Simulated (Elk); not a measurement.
## Ti L2,3-edge absorption of Ti

```
Ti
1.0
     2.93573    0.00000    0.00000
    -1.46787    2.54242    0.00000
     0.00000    0.00000    4.64086
Ti
2
Direct
  0.33333 0.66667 0.25000
  0.66667 0.33333 0.75000
```

Atom numbers follow the list: Ti1, Ti2.

The cell is the one relaxed in the Materials Project (mp-46), not relaxed further here; entries there can be hypothetical.

Theory: DFT, PBE, all-electron APW+lo, Dirac cores, scalar-relativistic bands with second-variational spin-orbit coupling (Elk 11.2.3 with local patches).

The runs use a Γ-centred 13×13×7 k mesh, Fermi–Dirac smearing of 0.272 eV, R·Kmax = 8 on the mean sphere radius, lmax = 10, no spin polarisation; no run of a second program bears this one out, and levels, gaps and moments can depend on Elk's basis and start; second-variational spin–orbit splittings of p shells run somewhat low.

The Ti 2p shell is put among the bands by a local orbital, and Im ε is summed over dipole transitions between independent particles: no core hole and no many-body shifts, Lorentzian width 0.27 eV, then smoothed by a Gaussian of σ = 0.45 eV. The mean is that of the xx, yy and zz components. Energies count from the threshold (the core level to the lowest empty state), 436 eV on the Kohn–Sham scale; measured edges lie higher. Transitions from the deeper spin–orbit partner start 5.7 eV higher, and overlap the range shown. Heights depend on the basis, and the smearing of the occupations adds weight just under the threshold. Peak positions grow less certain, by 1 to 2 eV, past some 12 eV over an onset, and fine ripples come from the finite k mesh.

(1) Where do the distinct peaks (prominence of 5 units or more within the range shown) of the orientation-averaged spectrum lie (height, with the largest as 100)?

(2) Tabulate the spectrum, scaled to 100 at the maximum of the mean.

## Answers

(1) 3.3 eV (100), 9.0 eV (68).

(2) 
```
E − threshold (eV)  mean  E ∥ x  E ∥ y  E ∥ z
              -1.4     5      5      5      5
              -0.7    12     12     12     13
               0.0    31     30     30     34
               0.7    60     59     59     63
               1.4    71     72     72     68
               2.0    68     70     70     65
               2.7    85     86     86     84
               3.4    99     99     99    100
               4.1    64     64     64     64
               4.8    36     36     36     36
               5.5    33     32     32     34
               6.2    41     40     40     44
               6.8    45     45     45     45
               7.5    41     41     41     40
               8.2    49     50     50     49
               8.9    67     67     67     67
               9.6    57     58     58     57
              10.3    36     37     37     36
              11.0    27     27     27     27
              11.7    22     22     22     22
              12.3    21     20     20     22
              13.0    22     21     21     23
              13.7    22     22     22     22
              14.4    23     24     24     23
              15.1    24     24     24     23
              15.8    21     22     22     21
              16.5    19     19     19     18
              17.2    16     16     16     16
              17.8    16     16     16     16
```

Run time: the Elk run behind this (2 atoms in its input) took 5.2 min of wall time on one thread (processor not recorded).
